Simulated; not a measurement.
## What is wrong with this input? (AlNi₂)

Intended: AlNi₂, r2SCAN, plane waves and PAW. The input:

```yaml
crystal:
  lattice:
    - [3.9740030242, 0.0, 0.0]
    - [-1.9870015121, 3.4415875737, 0.0]
    - [0.0, 0.0, 4.90425882]
  atoms:
    - { symbol: Al, position: [0.0, 0.0, 0.0] }
    - { symbol: Al, position: [0.6666666667, 0.3333333333, 0.81012594] }
    - { symbol: Ni, position: [0.3333333333, 0.6666666667, 0.68511004] }
    - { symbol: Ni, position: [0.6666666667, 0.3333333333, 0.31488996] }
    - { symbol: Ni, position: [0.0, 0.0, 0.5] }
    - { symbol: Ni, position: [0.3333333333, 0.6666666667, 0.18987406] }
basis:
  ecutwfc: 500
kpoints:
  mp_grid: { grid: [12, 12, 8] }
hamiltonian:
  xc: r2scan
scf:
  occupations: { method: gaussian, width: 0.1 }
  max_iter: 65
output:
  forces: true
  stress: true
  eigenvalues: true
```

Command:

```bash
dft run input.yaml --threads 1 --pin off --max-ram 2560MiB --backend cpu --events-out ev --progress --plain --runs-dir out
```

Output, shortened (HF is the Harris–Foulkes energy, dr2 the density residual in eV):

```text
Pseudopotential: Al, paw, valence charge 3, recommended cutoff 500 eV (meta_gga)
Pseudopotential: Ni, paw, valence charge 18, recommended cutoff 500 eV (meta_gga)
Crystal: 6 atoms, lattice volume = 67.075 Å³
Basis set: ecut = 500 eV, 1727 PW (Γ), exchange–correlation on 120×120×144 points (64 copies of the dense FFT grid, shifted against one another)
Bands: 47, of which v1, the nominal top of the filled ones, is band 39 counted from 1 (38 counted from 0)
Symmetry: 6 space group operations
Space group: P3m1 (ITA 156), of the structure as read, at distance tolerance 4.1e-5 Å
k-points: 131 of 1152 (time reversal used)
PAW frozen core: Al, regenerated for the run's functional (the file was generated under x = pbe(κ = 0.804, μ = 0.2195), c = pbe(β = 0.0667))
PAW frozen core: Ni, regenerated for the run's functional (the file was generated under x = pbe(κ = 0.804, μ = 0.2195), c = pbe(β = 0.0667))
Initial density: superposition of atomic densities, corrected by the library's trained network
SCF iter   1: HF=-24463.490184 eV  Δρ=2.84e-2  dr2=4.56e-1  dr2_τ=1.86e-1
SCF iter   2: HF=-24463.706571 eV  Δρ=1.69e-2  dr2=1.09e-1  dr2_τ=2.89e-3
SCF iter   3: HF=-24463.695589 eV  Δρ=1.80e-2  dr2=1.85e-1  dr2_τ=5.93e-4
SCF iter   4: HF=-24463.685328 eV  Δρ=7.90e-3  dr2=3.77e-2  dr2_τ=1.48e-4
   ...
SCF iter  11: HF=-24463.680019 eV  Δρ=5.90e-5  dr2=1.85e-6  dr2_τ=1.74e-8
SCF iter  12: HF=-24463.680019 eV  Δρ=4.24e-5  dr2=9.40e-7  dr2_τ=3.82e-9
SCF iter  13: F=-24463.680019 eV  HF=-24463.680019 eV  Δρ=1.28e-5  dr2=7.97e-8  dr2_τ=5.51e-10
SCF 1 converged in 13 iterations: F = -24463.680019 eV  dr2 = 7.97e-8
SCF converged after 13 iterations
Free energy (F): -24463.680019 eV
E sigma→0 (E₀):  -24463.668969 eV
Entropy (-TS):   -0.022100 eV (-3.683 meV/atom)
Fermi energy:    15.686196 eV
--- Forces (eV/Å), atoms counted from 1 ---
  atom   1  Al     0.00000000     0.00000000     1.46970116
  atom   2  Al    -0.00000000    -0.00000000    -1.19511686
  atom   3  Ni     0.00000000     0.00000000    -0.00919876
  atom   4  Ni     0.00000000     0.00000000    -0.21164090
  atom   5  Ni     0.00000000    -0.00000000     0.21792279
  atom   6  Ni    -0.00000000    -0.00000000    -0.27169081
--- Stress (GPa, compression-positive) ---
        6.899462       0.000000       0.000000
        0.000000       6.899462       0.000000
        0.000000       0.000000      -2.371438
  P = ⅓ Tr σ = 3.8092 GPa (38.092 kbar)
```

Problem. Which fault does the input hold?
A. Lattice vectors converted from bohr twice
B. Spin-orbit coupling without non-collinear spin
C. Two atoms' positions swapped
D. Too few SCF iterations allowed
E. A key that the program doesn't know

Solution. C. Two unlike atoms sit on each other's sites. The cure is the atoms on their own sites.

The change to the input (which also takes the iteration limit of the reference run):

```diff
 crystal:
   atoms:
-    - { symbol: Al, position: [0.0, 0.0, 0.0] }
+    - { symbol: Al, position: [0.33333333, 0.66666667, 0.18987406] }
-    - { symbol: Ni, position: [0.3333333333, 0.6666666667, 0.18987406] }
+    - { symbol: Ni, position: [0.0, 0.0, 0.0] }
 scf:
-  max_iter: 65
```

Result of the mended run: a largest force of 0.010 eV/Å, no gap. The faulty run's energy lay 204 meV per atom higher.

Time of the mended run: 70 s on 1 thread of Intel(R) Xeon(R) Platinum 8259CL CPU @ 2.50GHz (Skylake/Cascade Lake) (shared host), peak memory 0.79 GiB.